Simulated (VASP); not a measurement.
A run of VASP 6.6.1 is set up as follows.

File INCAR:

```
PREC = Accurate
ENCUT = 600
EDIFF = 1E-7
ISMEAR = -1
SIGMA = 0.05
LREAL = False
LASPH = True
NELM = 80
ALGO = Normal
ISIF = 3
LWAVE = False
LCHARG = False
GGA = AM
IBRION = 2
NSW = 40
EDIFFG = -0.005
```

The input KPOINTS:

```
Automatic mesh
0
Gamma
  7 7 4
```

File POSCAR:

```
MgTe
1.0
    4.5200000000      0.0000000000      0.0000000000
   -2.2600000000      3.9144348251      0.0000000000
    0.0000000000      0.0000000000      7.3300000000
Te Mg
2 2
Direct
    0.6666666667      0.3333333333      0.8850000000
    0.3333333333      0.6666666667      0.3850000000
    0.6666666667      0.3333333333      0.5000000000
    0.3333333333      0.6666666667      0.0000000000
```

Potentials or basis: VASP PAW PBE potentials, release 64 (Te, Mg).

The run is started by

```bash
$ cat potpaw_PBE.64/Te/POTCAR potpaw_PBE.64/Mg/POTCAR > POTCAR
$ mpirun -np 1 vasp_std > vasp.out
```

Q: Estimate the relaxed cell.

A: a = 4.581 Å, b = 4.581 Å, c = 7.442 Å, α = 90.00°, β = 90.00°, γ = 120.00°.

Q: Predict the relaxed volume.

A: 33.82 Å³/atom.

Q: Predict the band gap on the k mesh.

A: 2.44 eV, direct.

Q: What does it give for the space group after relaxing (to 0.05 Å)?

A: P6_3mc (No. 186).

Step by step:
| step | energy change (eV) | largest force (eV/Å) | pressure (GPa) | volume (Å³) |
| --- | --- | --- | --- | --- |
| 1 | 0.0000 | 0.2256 | 1.63 | 129.69 |
| 2 | -0.0367 | 0.0578 | -0.20 | 135.97 |
| 3 | -0.0370 | 0.0698 | -0.07 | 135.47 |
| 4 | -0.0378 | 0.0456 | -0.01 | 135.27 |
| 5 | -0.0383 | 0.0063 | 0.09 | 134.87 |
| 6 | -0.0388 | 0.0098 | 0.08 | 134.93 |
| 7 | -0.0397 | 0.0218 | 0.04 | 135.09 |
| 8 | -0.0398 | 0.0266 | 0.03 | 135.16 |
| 9 | -0.0399 | 0.0062 | 0.00 | 135.25 |
| 10 | -0.0400 | 0.0007 | 0.00 | 135.27 |

Caveat: the PAW data sets were made with another functional, which shifts forces and pressure a little; spin-orbit coupling is left out, which moves the levels of the heavy elements. AM05 gaps usually lie below the measured ones, often by a third to a half.

The AM05 cell relaxation behind this (4 atoms in its input) took 6.2 min on one MPI rank of Intel Xeon Platinum 8175M (Skylake/Cascade Lake). The host was shared with other jobs, which can slow a run.
